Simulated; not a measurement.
# TiSi: how the energy converges with the cutoff

TiSi, Amm2, a = 3.799 Å, b = 3.613 Å, c = 4.279 Å. The structure is a Materials Project entry; whether it is the stable form wasn't checked. The program: PBEsol, PAW, cutoff varied, Γ-centred 12×16×16 mesh on 2 atoms, Gaussian smearing 0.10 eV; no spin polarisation. Single points at one geometry, the cutoff alone changed; ΔE is the energy at zero smearing over the run at 850 eV (runs within 0.3 meV/atom of it are left out). The runs up to 380 eV lie under the cutoff recommended for these PAW datasets.

```tsv
cutoff (eV)	ΔE (meV/atom)
150	?
200	2840.04
250	526.94
300	78.08
350	7.69
380	2.00
420	0.84
460	0.63
520	0.42
```

Assume ΔE falls exponentially with the cutoff, fit y = ln ΔE against x, the cutoff in eV, to the other rows, and predict the missing value.

y = 7.952, 6.267, 4.358, 2.040, 0.693, -0.174, -0.462, -0.868. Means x = 360.0, y = 2.4758; Σ(Δx)² = 81000, ΣΔxΔy = -2425; the slope is their ratio. y = 13.25 − 0.02994 x, a factor of ten per 77 eV. At 150 eV this gives ΔE = 6367.74 meV/atom. The run gave 11750.20, a ratio of 0.54. Between neighbouring rows the decay runs from a factor of ten per 50 eV to one per 341 eV, so one exponential is only a rough guide. The fast fall gives way to a slow tail, so a fit to low cutoffs promises convergence too early.

Timing: 12 of the runs behind this (PBEsol single point; inputs of 2 atoms) needed 11 to 70 s of wall time each (median 21 s), on one thread of Intel Xeon at 2.7 GHz. Launch command: `dft run input.yaml --threads 1 --pin off --max-ram 2560MiB --backend cpu --events-out ev --progress --plain --runs-dir out`. The hosts were shared with other jobs. The program was a development build.
